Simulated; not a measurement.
The system is MnRh.

```
CELL_PARAMETERS angstrom
3.04400 0.00000 0.00000
0.00000 3.04400 0.00000
0.00000 0.00000 3.04400
ATOMIC_POSITIONS crystal
Rh 0.50000 0.50000 0.50000
Mn 0.00000 0.00000 0.00000
```

A run of the program on this cell left the log below. Logs are shortened: lines on timing, memory, paths and dates and some standing lists are left out, and cuts for length are marked.

```text
Warning: RAYON_NUM_THREADS=2 ignored (pool sized by the plan → 2); use --threads N
The last accepted step is kept in <dir> (removed where the run ends without a failure and the disk answers)
LAPW: plane waves up to 8.821 Å⁻¹, error target 1.0e-3 eV per atom; small_component_spin mean_spin; Mn in spheres of 1.254 Å, 15 of its electrons in bands, Dirac shells []; Rh in spheres of 1.303 Å, 27 of its electrons in bands, Dirac shells [] (how accurate: hamiltonian.pseudopotentials.lapw.basis_error, Limitations)
Engine: dft, aarch64-unknown-linux-gnu
Pseudopotentials: kind: all_electron
Pseudopotential: Rh, LAPW, valence charge 27, lapw/all_electron/scalar/gaussian/Rh, Koelling and Harmon's equation, gaussian nucleus
Pseudopotential: Mn, LAPW, valence charge 15, lapw/all_electron/scalar/gaussian/Mn, Koelling and Harmon's equation, gaussian nucleus
Functional definition: PBEsol
  exchange = pbesol_x
  correlation = pbesol_c
Crystal: 2 atoms, lattice volume = 28.206 Å³
Basis set: ecut = 296.47616492662263 eV, 341 PW (Γ), exchange–correlation at level 2
Bands: 28, of which v1, the nominal top of the filled ones, is band 21 counted from 1 (20 counted from 0)
Symmetry: 48 space group operations
Space group: Pm-3m (ITA 221), of the structure as read, at distance tolerance 3.0e-5 Å
Magnetic group: BNS 221.92 (UNI 1594), of the structure as read, at distance tolerance 3.0e-5 Å
k-points: 35 of 729
Non-local potential: Rh, projectors of the file, none
Non-local potential: Mn, projectors of the file, none
Initial density: superposition of atomic densities (chi_scale 0.1, normalization cell)
Starting moments: Σ|m| = 4.6 μB on 2 of 2 sites
Initial wavefunctions: plane waves of lowest kinetic energy (no species holds an atomic orbital)
Functional: x = pbesol(κ = 0.804, μ = 0.12345679012345678), c = pbesol(β = 0.046)
iter 1 solved again at ethr=6.59e-4 eV; its pass at ethr=1.00e-1 eV (dr2=2.77e-1 eV) is discarded
SCF iter   1: F=—  HF=-161620.804666 eV  |F-HF|=—  |Δ(HF+E_count)|=         —  Δρ=1.96e-2 (↑1.72e-2 ↓1.96e-2)  dr2=2.77e-1  dr2_m=2.41e-2  M=4.096 μB ∫|m|=4.108 μB  β_m=0.30  ethr=6.59e-4  ⟨swp⟩=2.6  Hψ=13073  notcnv=0
Mixer restart at iter 1: flushing history
preconditioner: auto → none  [metal: Δε(μ)=0.022 eV  Ē_g=9.011 eV  σ=0.050 eV  W_gap=0.11  n_scr=6 (ndim 8)  ℏωp=28.0 eV  f_vac=0.000  D(μ)=2.24/eV (n_scr^D=26)  sad-step TF]
SCF iter   2: F=—  HF=-161621.116084 eV  |F-HF|=—  |Δ(HF+E_count)|=         —  Δρ=1.09e-2 (↑9.80e-3 ↓1.09e-2)  dr2=5.23e-2  dr2_m=1.19e-2  M=4.094 μB ∫|m|=4.112 μB  β_m=0.30  ethr=6.59e-4  ⟨swp⟩=2.1  Hψ=5953  notcnv=0
Mixer restart at iter 2: flushing history
SCF iter   3: F=—  HF=-161621.231915 eV  |F-HF|=—  |Δ(HF+E_count)|=   1.16e-1  Δρ=7.14e-3 (↑5.93e-3 ↓7.14e-3)  dr2=1.57e-2  dr2_m=5.84e-3  M=4.095 μB ∫|m|=4.119 μB  β_m=0.46  ethr=1.25e-4  ⟨swp⟩=2.1  Hψ=5792  notcnv=0
SCF iter   4: F=—  HF=-161621.315754 eV  |F-HF|=—  |Δ(HF+E_count)|=         —  Δρ=3.72e-3 (↑1.97e-3 ↓3.72e-3)  dr2=5.42e-3  dr2_m=1.07e-3  M=4.089 μB ∫|m|=4.124 μB  β_m=0.51  ethr=3.73e-5  ⟨swp⟩=2.4  Hψ=5702  notcnv=0
[... 69 lines left out ...]
SCF converged after 3 iterations
Magnetization: 4.0049 μB (23.0024 up, 18.9976 down)
Absolute magnetization: 4.0421 μB (∫|ρ↑−ρ↓|)
Spin contamination: 0.0904 ħ² per cell (⟨S²⟩ above its minimum at these occupations)
Per-site moments (μB) at R_I (Å): [(0.5838687673823735, 1.2690650703883701), (3.3494043560206848, 1.221678058890075)]
Free energy (F): -161621.379832 eV
Harris-Foulkes:  -161621.379832 eV  (|F-HF|=4.74e-9)
Internal energy: -161621.365507 eV  (E = F + TS)
E sigma→0 (E₀):  -161621.372670 eV
Entropy (-TS):   -0.014324 eV (-7.162 meV/atom)
Fermi energy:    21.439376 eV
--- Per-component energies (eV) ---
  E_band       = -2992.757686
  E_kinetic    = 167439.140326
  E_xc         = -5110.424753
  E_electrostatic = -323950.081081  (all electrons and nuclei)
  E_smearing   = -0.014324  (= −TS)
  E_closure    = 0.000000  (closes the sum)
  E_atoms      = -161602.989074  (free atoms, spherical and without spin; not in F)
  Σ components = -161621.379832   (vs F -161621.379832, Δ=0.00e0)
  Basis errors (estimates in eV, not in F): energy 3.1e-4 per atom: plane waves 2.6e-4 (1.4e-4 summed), levels above the bands 7.6e-93, relativity 3.1e-8, radial functions 5.2e-5, core shells 1.7e-6; eigenvalues (radial functions only) 8.2e-7; not estimated: angular momenta, meshes, grids; target (lapw.basis_error) 1.0e-3; muffin-tin radii Mn 1.222 Å, Rh 1.269 Å
--- Forces (eV/Å), atoms counted from 1 ---
  atom   1  Rh    -0.00000000     0.00000000    -0.00000000
  atom   2  Mn     0.00000000    -0.00000000     0.00000000
  max |Σ_I F_I| component: 3.02e-30 eV/Å
--- Stress (GPa, compression-positive) ---
        4.983713       0.000000       0.000000
        0.000000       4.983713      -0.000000
        0.000000      -0.000000       4.983713
  P = ⅓ Tr σ = 4.9837 GPa (49.837 kbar)
--- Relaxed structure (4 steps of the walk, 4 accepted, 1 SCFs on fresh bases) ---
  F+E_penalty+E_count = -161621.37983174 eV   max|allowed force component| = 1.643e-30 eV/Å   (the final SCF, on the basis selected at the relaxed cell)
  cell:  # Å, volume = 26.0663 Å³
    - [2.9650128610298077, 1.4444474582904267e-34, 9.14816723583937e-34]
    - [-3.6913657267422018e-34, 2.9650128610298077, 1.2839532962581572e-34]
    - [1.0432120532097526e-33, 1.2839532962581572e-34, 2.9650128610298077]
  atoms:
    - { symbol: Rh, position: [0.5, 0.5, 0.5] }
    - { symbol: Mn, position: [1.0544951513293549e-35, -2.1419432761370056e-35, -2.1089903026579603e-35] }
```

**Question.** Write the input and the command behind it.

**Answer.** Relaxation of cell and atoms with PBEsol, collinear spin, ferromagnetic start. The files as run (others can give the same):

input.yaml
```yaml
crystal:
  lattice:
    - [3.044, 0.0, 0.0]
    - [0.0, 3.044, 0.0]
    - [0.0, 0.0, 3.044]
  atoms:
    - { symbol: Rh, position: [0.5, 0.5, 0.5], spin: 0.6 }
    - { symbol: Mn, position: [0.0, 0.0, 0.0], spin: 4.0 }
kpoints:
  mp_grid: { grid: [9, 9, 9] }
scf:
  occupations: { method: fermi_dirac, width: 0.05 }
hamiltonian:
  xc: pbesol
  pseudopotentials: { kind: all_electron, lapw: { basis_error: 0.001 } }
magnetization:
  spin_polarized: true
output:
  forces: true
  stress: true
relax:
  f_tol: 0.01
  max_steps: 60
  cell: { p_target: 5 }
```

Potentials or basis: all-electron LAPW, scalar-relativistic.
Run with:
```bash
$ dft run input.yaml --threads 2 --pin off --max-ram 6144MiB --backend cpu --events-out ev --progress --plain --runs-dir out
```

Time and hardware: the PBEsol cell relaxation behind this (2 atoms in its input) took 46 s of wall time on 2 threads of Arm Neoverse V2, with a peak memory of 0.46 GiB. The host was shared, so the time is rough. The program was a development build.
